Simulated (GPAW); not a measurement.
LuBi2ClO4:

```xyz
8
Lattice="3.8232 0.0000 0.0000 0.0000 3.8232 0.0000 0.0000 0.0000 8.8560" Properties=species:S:1:pos:R:3 pbc="T T T"
Bi    1.9116    1.9116    2.4859
Bi    1.9116    1.9116    6.3701
Lu    0.0000    0.0000    0.0000
Cl    0.0000    0.0000    4.4280
O     0.0000    1.9116    1.3461
O     1.9116    0.0000    1.3461
O     0.0000    1.9116    7.5099
O     1.9116    0.0000    7.5099
```

Base run:

| Property | Result |
| --- | --- |
| Program | GPAW 26.7.0 |
| Functional | r2SCAN |
| Potentials or basis | GPAW PAW data sets (gpaw-data 1.2.1) |
| Cutoff | 800 eV |
| Basis | pw |
| k mesh | 5 × 5 × 2 |
| Occupations | fermi-dirac, width 0.05 eV |
| Spin | no spin polarisation |

Its results: band gap on the k mesh 1.96 eV, indirect (least direct gap 2.02 eV); pressure 0.2 GPa; largest force 0.418 eV/Å.

**Question.** The run is repeated on the same cell with these changes: functional from r2SCAN to PBE. What comes out?

**Answer.** Band gap on the k mesh 1.50 eV, indirect (least direct gap 1.59 eV); pressure 3.7 GPa; largest force 0.056 eV/Å.

r2SCAN gives the wider gap, since meta-GGAs in the generalised Kohn-Sham scheme recover part of the derivative discontinuity.

Caveats: one-centre terms of the f shell are cut off; spin-orbit coupling is left out, which as a rule narrows the gap of such compounds by several tenths of an eV; the mesh misses the band edges, which the band path finds closer together; the PAW data sets were made with another functional, which shifts forces and pressure a little (some runs).

Wall time of the runs with 8 atoms in the input: PBE band structure, 9.1 min; r2SCAN band structure, 21 min. They ran on one thread of Arm Neoverse V2. The times give a sense of scale, and aren't a controlled comparison. The hosts were shared with other jobs.
